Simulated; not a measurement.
The system is NaFeO2.

```
Fe Na O
1.0
     1.50900    0.87122    5.33705
    -1.50900    0.87122    5.33705
     0.00000   -1.74245    5.33705
Fe Na O
1 1 2
Cartesian
  0.0000 0.0000 8.0056
  0.0000 0.0000 0.0000
  0.0000 0.0000 3.7604
  0.0000 0.0000 12.2508
```

The cell is a database's computed one.

| Property | Result |
| --- | --- |
| Program | unnamed code |
| Task | relaxation of cell and atoms |
| Functional | RPBE |
| Dispersion | D3(BJ) |
| Potentials or basis | built-in PAW |
| Cutoff | 420 eV (not typed: the program's choice for these potentials) |
| k mesh | 10 × 10 × 10 |
| Occupations | fermi-dirac, width 0.05 eV |
| Spin | collinear spin, ferromagnetic start |
| Starting moments | [3.0, 0.0, 0.0, 0.0] μB |

At the start: volume 10.52 Å³/atom.

**Question.** Where does the relaxation end?

**Answer.** It ends after 7 steps and the volume is 9.92 Å³/atom (-5.7 %); space group R-3m (No. 166, to 0.05 Å); moment 4.86 μB per cell.

Step by step:
| step | energy change (eV) | largest force (eV/Å) | volume (Å³) |
| --- | --- | --- | --- |
| 1 | 0.0000 | 0.2994 | 42.10 |
| 2 | -0.0549 | 0.0716 | 40.74 |
| 3 | -0.0694 | 0.0095 | 39.67 |
| 4 | -0.0692 | 0.0001 | 39.76 |
| 5 | -0.0634 | 0.0006 | 39.76 |
| 6 | -0.0637 | 0.0003 | 39.69 |
| 7 | -0.0634 | 0.0002 | 39.69 |

Final structure:
```cif
data_structure
_symmetry_space_group_name_H-M 'P 1'
_symmetry_Int_Tables_number 1
_cell_length_a 5.4859
_cell_length_b 5.4859
_cell_length_c 5.4859
_cell_angle_alpha 31.363
_cell_angle_beta 31.363
_cell_angle_gamma 31.363
_cell_volume 39.69
loop_
_atom_site_label
_atom_site_type_symbol
_atom_site_fract_x
_atom_site_fract_y
_atom_site_fract_z
_atom_site_occupancy
Fe1 Fe 0.50000 0.50000 0.50000 1
Na1 Na 0.00000 0.00000 0.00000 1
O1 O 0.23740 0.23740 0.23740 1
O2 O 0.76260 0.76260 0.76260 1
```

Caveat: the plane-wave basis is chosen anew once the cell has moved, so the energies of steps on either side of that aren't comparable; the pressure holds a Pulay correction of +0.5 GPa for the finite cutoff; a cell with one magnetic atom can't hold antiferromagnetic order, which such compounds often take; the PAW data sets come from PBE, with cores solved anew for the run's functional, which leaves a small shift of forces and pressure.

Cost: the RPBE+D3(BJ) cell relaxation behind this (4 atoms in its input) took 33 s of wall time on 2 threads of Intel Xeon Platinum 8488C (Sapphire Rapids), with a peak memory of 0.51 GiB. The command was `dft run input.yaml --threads 2 --pin off --max-ram 5632MiB --backend cpu --events-out ev --progress --plain --runs-dir out`. The host was shared, and the program was a development build.
